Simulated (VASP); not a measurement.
The system is TiNi.

```
Ni Ti
1.0
     2.98807    0.00000    0.00000
     0.00000    2.98807    0.00000
     0.00000    0.00000    2.98807
Ni Ti
1 1
Direct
  0.00000 0.00000 0.00000
  0.50000 0.50000 0.50000
```

The cell comes from a database or a generator and needn't be the stable form of this composition.

- Program: VASP 6.6.1
- Task: relaxation of cell and atoms
- Functional: LDA
- Potentials or basis: VASP PAW LDA potentials, release 64 (Ni, Ti_sv)
- Cutoff: 600 eV
- k mesh: 8 × 8 × 8
- Occupations: fermi-dirac, width 0.05 eV
- Spin: collinear spin, ferromagnetic start
- Starting moments: [1.0, 1.0] μB

At the start: pressure -8.4 GPa; volume 13.34 Å³/atom.

Problem. How do energy, volume and symmetry change on relaxing?

Solution. Over 6 steps the energy falls by 17.6 meV/atom and the volume is 12.69 Å³/atom (-4.8 %); space group Pm-3m (No. 221, to 0.05 Å); moment 0.00 μB per cell.

Step by step:
```
step  energy change (eV)  largest force (eV/Å)  pressure (GPa)  volume (Å³)
   1              0.0000                0.0000           -8.40        26.68
   2              0.0090                0.0000           11.26        24.07
   3             -0.0353                0.0000           -0.14        25.40
   4             -0.0353                0.0000            0.09        25.38
   5             -0.0353                0.0000           -0.09        25.40
   6             -0.0353                0.0000           -0.03        25.39
```

Final structure:
```yaml
crystal:
  lattice:
    - [2.93912, 0.00000, 0.00000]
    - [0.00000, 2.93912, 0.00000]
    - [0.00000, 0.00000, 2.93912]
  atoms:
    - { symbol: Ni, position: [0.00000, 0.00000, 0.00000] }
    - { symbol: Ti, position: [0.50000, 0.50000, 0.50000] }
```

The LDA cell relaxation behind this (2 atoms in its input) took 3.9 min of wall time on one MPI rank of AMD EPYC 9R45 (Zen 5). The command was `mpirun -np 1 vasp_std > vasp.out`. The host was shared with other jobs.
